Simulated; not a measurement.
YGa$_{2}$, DFT, LDA, all-electron LAPW, scalar-relativistic, run on 1 thread of Intel(R) Xeon(R) 6975P-C (Granite Rapids) on a shared host.

The cell comes from COD entry 1523309, which wasn't checked; take it as a given geometry. The listed cell was then made from it by scaling, straining or moving an atom.

Command: `dft run input.yaml --threads 1 --pin off --max-ram 4096MiB --backend cpu --events-out ev --progress --plain --runs-dir out`

```yaml
crystal:
  lattice:
    - [4.2109987116, 0.0210549936, 0.0210549936]
    - [-2.0872651965, 3.6363043628, 0.0077066625]
    - [0.02056, 0.02056, 4.112]
  atoms:
    - { symbol: "Y", position: [0.0, 0.0, 0.0] }
    - { symbol: Ga, position: [0.3333333333, 0.6666666667, 0.5] }
    - { symbol: Ga, position: [0.6666666667, 0.3333333333, 0.5] }
kpoints:
  mp_grid: { grid: [11, 11, 10] }
  band_path:
    path:
      - [0.0, 0.0, 0.0]
      - [0.0, -0.5, 0.0]
      - [0.0, 0.0, 0.5]
      - [0.0, 0.0, 0.0]
      - [-0.5, 0.0, 0.0]
      - [-0.5, 0.5, -0.5]
      - [0.0, 0.0, 0.0]
      - [-0.5, 0.0, -0.5]
      - [-0.5, 0.5, 0.0]
    npoints: 5
scf:
  occupations: { method: fermi_dirac, width: 0.03 }
hamiltonian:
  xc: lda
  pseudopotentials: { kind: all_electron, lapw: { basis_error: 0.001 } }
output:
  forces: true
  stress: true
  eigenvalues: true
```

Q: How large is the problem that the program sets up?

A: 606 irreducible k-points, 883 plane waves at Γ, 43 bands.

Q: About how long does it take, and how much memory does it use?

A: 3.5 min of wall time for 9 SCF iterations, with a peak of 3.3 GiB. Times on shared machines scatter by tens of per cent.
